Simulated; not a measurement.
The system is LaTe.

```
CELL_PARAMETERS angstrom
0.00000 3.21800 3.21800
3.21800 0.00000 3.21800
3.21800 3.21800 0.00000
ATOMIC_POSITIONS crystal
La 0.00000 0.00000 0.00000
Te 0.50000 0.50000 0.50000
```

Base run:

```yaml
Program: an electronic-structure code
Functional: BLYP
Potentials_or_basis: built-in PAW
Cutoff: 420 eV
Density_cutoff: 1680 eV
k_mesh: 7 × 7 × 7
Occupations: fermi-dirac, width 0.05 eV
Spin: no spin polarisation
```

Its results: band gap on the k mesh none (metal or under the smearing width); pressure 5.0 GPa.

**Question.** The run is repeated on the same cell with these changes: functional from BLYP to r2SCAN; cutoff from 420 eV to 500 eV; density cutoff from 1680 eV to 2000 eV. What comes out?

**Answer.** Band gap on the k mesh none (metal or under the smearing width); pressure 1.7 GPa.

Caveats: the PAW data sets come from PBE, with cores solved anew for the run's functional, which leaves a small shift of forces and pressure; the potentials were made for another functional, which shifts forces and pressure (some runs); the magnetic or orbital state may not be the lowest (some runs).

Not every run made on this cell is shown here.

Wall times with 2 atoms in the input: BLYP band structure, 2.2 s; r2SCAN band structure, 7 s. They ran on 2 threads of Arm Neoverse V2. The times give a sense of scale, and aren't a controlled comparison. The hosts were shared with other jobs. The program was a development build.
